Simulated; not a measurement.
**MgBr2: further runs on the relaxed cell**

An exercise on one series of results from a longer session: the logs are not shown, and one member is left open.

The COD entry's cell or inner coordinates are ideal or old and differ from later refinements, so a difference from it is no clean test against experiment.

Method: DFT PBEsol, scalar-relativistic, plane waves, PAW.

1 further run of the same task is left out (set aside as unsound or not needed).

### Starting point

The structure is trigonal, space group P-3m1 (No. 164). Conventional cell: a = 3.819 Å, b = 3.819 Å, c = 6.597 Å, α = 90.00°, β = 90.00°, γ = 120.00°. Mg (site symmetry -3m) is surrounded by 6 Br at 2.67 Å. Br (site symmetry 3m) is surrounded by 3 Mg at 2.67 Å.

Structure file:

```
CELL_PARAMETERS angstrom
3.81925 0.00000 0.00000
-1.90963 3.30757 0.00000
0.00000 0.00000 6.59685
ATOMIC_POSITIONS crystal
Mg 0.00000 0.00000 0.00000
Br 0.33333 0.66667 0.22785
Br 0.66667 0.33333 0.77215
```

It is the result of an earlier relaxation at this level (volume 27.78 Å³/atom; gap on the mesh: 4.41 eV).

Set-up of the first run:

Contents of input.yaml:

```yaml
crystal:
  lattice:
    - [3.8192509962, 0.0, 0.0]
    - [-1.9096254981, 3.3075683861, 0.0]
    - [0.0, 0.0, 6.5968463792]
  atoms:
    - { symbol: Mg, position: [0.0, 0.0, 0.0] }
    - { symbol: Br, position: [0.3333333333, 0.6666666667, 0.2278467334] }
    - { symbol: Br, position: [0.6666666667, 0.3333333333, 0.7721532666] }
basis:
  ecutwfc: 420
kpoints:
  mp_grid: { grid: [6, 6, 4] }
  band_path:
    path:
      - [[0.0, 0.0, 0.0], [0.5, 0.0, 0.0], [0.33333333, 0.33333333, 0.0], [0.0, 0.0, 0.0], [0.0, 0.0, 0.5], [0.5, 0.0, 0.5], [0.33333333, 0.33333333, 0.5], [0.0, 0.0, 0.5]]
      - [[0.5, 0.0, 0.5], [0.5, 0.0, 0.0]]
      - [[0.33333333, 0.33333333, 0.5], [0.33333333, 0.33333333, 0.0]]
    npoints: 14
hamiltonian:
  xc: pbesol
scf:
  occupations: { method: gaussian, width: 0.02 }
  n_extra_bands: 7
output:
  forces: true
  stress: true
  eigenvalues: true
  populations: true
  dos: { projected: true, de: 0.02, nscf_kmesh: { grid: [9, 9, 6] } }
  bader: true
  write_density: true
  write_potential: true
  elf: true
  volumetric_format: npy
```

Started as:

```console
> dft run input.yaml --threads 1 --pin off --max-ram 2560MiB --backend cpu --events-out ev --progress --plain --runs-dir out
```

Among the steps run: Electronic structure at the relaxed geometry; Band edges anywhere in the zone; Eigenvalues a small step from each edge; Volume × 0.97; Point at V/V0 = 1.03; Volume × 0.94; Volume × 1.06.

One table of the session follows, with a row left open; its other results are not shown here.

It belongs to the step «Energy against volume». 

| volume (Å³/atom) | energy above the lowest point (meV/atom) | pressure (GPa) | gap on the mesh (eV) |
| --- | --- | --- | --- |
| 26.111 | 2.5 | 0.62 | 4.32 |
| 26.945 | ? | ? | ? |
| 27.778 | 0.0 | 0.00 | 4.41 |
| 28.611 | 0.3 | -0.10 | 4.43 |
| 29.445 | 0.8 | -0.12 | 4.45 |

Q: Estimate the row for volume (Å³/atom) = 26.945 from the others.

Worked estimate for «energy above the lowest point (meV/atom)». A straight line through the neighbours (26.111, 2.5) and (27.778, 0.0) gives 2.5 + (0.0 − 2.5) × (26.945 − 26.111) / (27.778 − 26.111) = 1.2; a parabola fitted to 3 rows on both sides gives 0.7.

The run gave: energy above the lowest point (meV/atom): 0.5; pressure (GPa): 0.26; gap on the mesh (eV): 4.39. In «energy above the lowest point (meV/atom)» the line misses by +0.7 and the parabola by +0.2.

Limits of these values: Layers here are held mostly by dispersion, which this level lacks, so their spacing and the stiffness across them are unreliable there.

Run times: 8 of the runs behind this (inputs of 3 atoms) needed 3.5 to 28 s of wall time each (median 12 s), on one thread of Arm Neoverse V1 or Intel Xeon Platinum 8375C (Ice Lake). For example: PBEsol fixed-volume relaxation (4 runs), 10 to 13 s each; PBEsol cell relaxation, 13 s; PBEsol single point, 28 s. The times give a sense of scale, and aren't a controlled comparison. The hosts were shared with other jobs. The program was a development build.
